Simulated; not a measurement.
**EuAl2Si2 (P-3m1): a single-point run**

Aim: a sound single-point run of EuAl2Si2 (P-3m1). The structure is shown as the input types it.

Computed with an electronic-structure code (DFT PBE, scalar-relativistic, plane waves, PAW, unless a step's input says otherwise).

1 further run of the same task is left out (it didn't finish). Runs told in other sessions of the task aren't counted.

### Step 1. Starting point

It takes space group P-3m1 (No. 164, trigonal). Conventional cell: a = 4.195 Å, b = 4.195 Å, c = 7.010 Å, α = 90.00°, β = 90.00°, γ = 120.00°. Around Eu (site symmetry -3m) lie 6 Si at 3.05 Å. Al (site symmetry 3m) is surrounded by 4 Si at 2.52 to 2.58 Å. Si (site symmetry 3m) is surrounded by 4 Al at 2.52 to 2.58 Å and 3 Eu at 3.05 Å.

As a file:

```xyz
5
Lattice="4.1948 0.0000 0.0000 -2.0974 3.6328 0.0000 0.0000 0.0000 7.0104" Properties=species:S:1:pos:R:3 pbc="T T T"
Eu    0.0000    0.0000    0.0000
Al    0.0000    2.4219    4.4424
Al    2.0974    1.2109    2.5679
Si    0.0000    2.4219    1.8587
Si    2.0974    1.2109    5.1516
```

### Step 2. Input and run

Input file input.yaml:

```yaml
crystal:
  lattice:
    - [4.194831162601, 0.0, 0.0]
    - [-2.097415581301, 3.632830351399, 0.0]
    - [0.0, 0.0, 7.0103751278]
  atoms:
    - { symbol: Eu, position: [0.0, 0.0, 0.0], spin: 7.0 }
    - { symbol: Al, position: [0.3333333333333, 0.6666666666667, 0.6336946441] }
    - { symbol: Al, position: [0.6666666666667, 0.3333333333333, 0.3663053559] }
    - { symbol: Si, position: [0.3333333333333, 0.6666666666667, 0.2651420824] }
    - { symbol: Si, position: [0.6666666666667, 0.3333333333333, 0.7348579176] }
basis:
  ecutwfc: 420
  ecutrho_ratio: 4
kpoints:
  mp_grid: { grid: [8, 8, 4] }
hamiltonian:
  xc: pbe
scf:
  occupations: { method: gaussian, width: 0.05 }
  max_iter: 75
output:
  forces: true
  stress: true
magnetization:
  spin_polarized: true
  initial_magnetization: 7
```

Command:

```
$ dft run input.yaml --threads 4 --pin off --max-ram 7168MiB --backend cpu --events-out ev --progress --plain --runs-dir out
```

**Question.** How will this run end, and is anything wrong with its input?

The program finished normally. Convergence says nothing about whether the input makes sense.

In the input, magnetization.initial_magnetization is 7. A typed moment is only a start; here the run ends at the energy of the run without it (within 1 meV an atom), so the result stands.

No remedy is needed.

Timing: of two timed runs behind this (inputs of 5 atoms), the shorter needed 3.9 s of wall time and the longer 25 s, on 4 threads of Arm Neoverse V2. The hosts were shared, and the program was a development build.
